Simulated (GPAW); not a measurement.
Sb:

```
Sb
1.0
     0.00000    2.37124    2.37124
     2.37124    0.00000    2.37124
     2.37124    2.37124    0.00000
Sb
1
Direct
  0.00000 0.00000 0.00000
```

This isn't the form of Sb at room conditions, which is rhombohedral.

| Quantity | Value |
| --- | --- |
| Program | GPAW 26.7.0 |
| Task | relaxation of cell and atoms |
| Functional | PBEsol |
| Dispersion | D3 |
| Potentials or basis | PAW data sets generated in the run's folder for this functional |
| Cutoff | 600 eV |
| Basis | pw |
| k mesh | 10 × 10 × 10 |
| Occupations | fermi-dirac, width 0.05 eV |
| Spin | no spin polarisation |

At the start: pressure -3.0 GPa; volume 26.67 Å³/atom.

Question: Where does the relaxation end?

Answer: Over 3 steps the energy falls by 12.3 meV/atom and the volume is 25.33 Å³/atom (-5.0 %); space group Fm-3m (No. 225, to 0.05 Å).

The path:
```
step  energy change (eV)  largest force (eV/Å)  pressure (GPa)  volume (Å³)
   1              0.0000                0.0000           -2.96        26.67
   2             -0.0081                0.0000           -1.78        26.11
   3             -0.0123                0.0000            0.11        25.33
```

Final structure:
```yaml
crystal:
  lattice:
    - [0.00000, 2.33089, 2.33089]
    - [2.33089, 0.00000, 2.33089]
    - [2.33089, 2.33089, 0.00000]
  atoms:
    - { symbol: Sb, position: [0.00000, 0.00000, 0.00000] }
```

Caveat: the real-space grid changes only in steps as the cell moves; pairwise dispersion overbinds metals, which lowers pressure and volume.

Timing: the PBEsol+D3 cell relaxation behind this took 48 s of wall time on one thread of Arm Neoverse N1. The host was shared with other jobs, which can slow a run.
